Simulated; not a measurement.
**A run on K₃HS₂O₈**

```yaml
crystal:
  lattice:
    - [7.3504, -2.8405, 0.0]
    - [7.3504, 2.8405, 0.0]
    - [-2.2079607106, 0.0, 9.5250391737]
  atoms:
    - { symbol: K, position: [0.7559, 0.2441, 0.25] }
    - { symbol: K, position: [0.2441, 0.7559, 0.75] }
    - { symbol: K, position: [0.03844, 0.57304, 0.34804] }
    - { symbol: K, position: [0.42696, 0.96156, 0.15196] }
    - { symbol: K, position: [0.96156, 0.42696, 0.65196] }
    - { symbol: K, position: [0.57304, 0.03844, 0.84804] }
    - { symbol: H, position: [0.5, 0.5, 0.0] }
    - { symbol: H, position: [0.5, 0.5, 0.5] }
    - { symbol: S, position: [0.15666, 0.61126, 0.03823] }
    - { symbol: S, position: [0.38874, 0.84334, 0.46177] }
    - { symbol: S, position: [0.84334, 0.38874, 0.96177] }
    - { symbol: S, position: [0.61126, 0.15666, 0.53823] }
    - { symbol: O, position: [0.32352, 0.37034, 0.09827] }
    - { symbol: O, position: [0.62966, 0.67648, 0.40173] }
    - { symbol: O, position: [0.67648, 0.62966, 0.90173] }
    - { symbol: O, position: [0.37034, 0.32352, 0.59827] }
    - { symbol: O, position: [0.9242, 0.81502, 0.10803] }
    - { symbol: O, position: [0.18498, 0.0758, 0.39197] }
    - { symbol: O, position: [0.0758, 0.18498, 0.89197] }
    - { symbol: O, position: [0.81502, 0.9242, 0.60803] }
    - { symbol: O, position: [0.10782, 0.58774, 0.88652] }
    - { symbol: O, position: [0.41226, 0.89218, 0.61348] }
    - { symbol: O, position: [0.89218, 0.41226, 0.11348] }
    - { symbol: O, position: [0.58774, 0.10782, 0.38652] }
    - { symbol: O, position: [0.30014, 0.67942, 0.06161] }
    - { symbol: O, position: [0.32058, 0.69986, 0.43839] }
    - { symbol: O, position: [0.69986, 0.32058, 0.93839] }
    - { symbol: O, position: [0.67942, 0.30014, 0.56161] }
kpoints:
  mp_grid: { grid: [4, 4, 2] }
scf:
  occupations: { method: fermi_dirac, width: 0.02 }
  mixing: { algorithm: broyden, beta: 1.5, ndim: 1, preconditioner: none }
  max_iter: 80
hamiltonian:
  xc: pbe
  pseudopotentials: { kind: paw }
output:
  forces: true
  stress: true
  populations: true
  efg:
    quadrupole_moments_barn: { K: 0.0603, H: 0.00285783, S: -0.0694, O: -0.02558 }
    contact_densities: true
```

```sh
dft run input.yaml --threads 1 --pin off --max-ram 3072MiB --backend cpu --events-out ev --progress --plain --runs-dir out
```

Task: What happens when this input is run?

Result: The program refused the input. The input holds mixing far too strong. The program says:

```
Error: invalid value for `scf.mixing.beta`: must be finite and in (0, 1]; got 1.5
```

Against a sound input the change was `scf.mixing`: not typed → {algorithm: broyden, beta: 1.5, ndim: 1, preconditioner: none}; `scf.max_iter`: not typed → 80.

With the sound settings the run converges and gives V_zz (10²¹ V/m²) K1 -1.90 (η 0.27), K3 0.74 (η 0.29), H 0.22 (η 0.32), S 3.29 (η 0.11), O13 12.18 (η 0.06), O17 12.16 (η 0.05), among others; a site carries the number of its first atom in the input. The calculated pressure of 5 GPa (PBE) comes partly from the unrelaxed atoms: it is 1.8 GPa once they are relaxed in the same cell. The largest force is 1.5 eV/Å, so the atoms aren't at the calculated equilibrium and relaxing them would move these values.
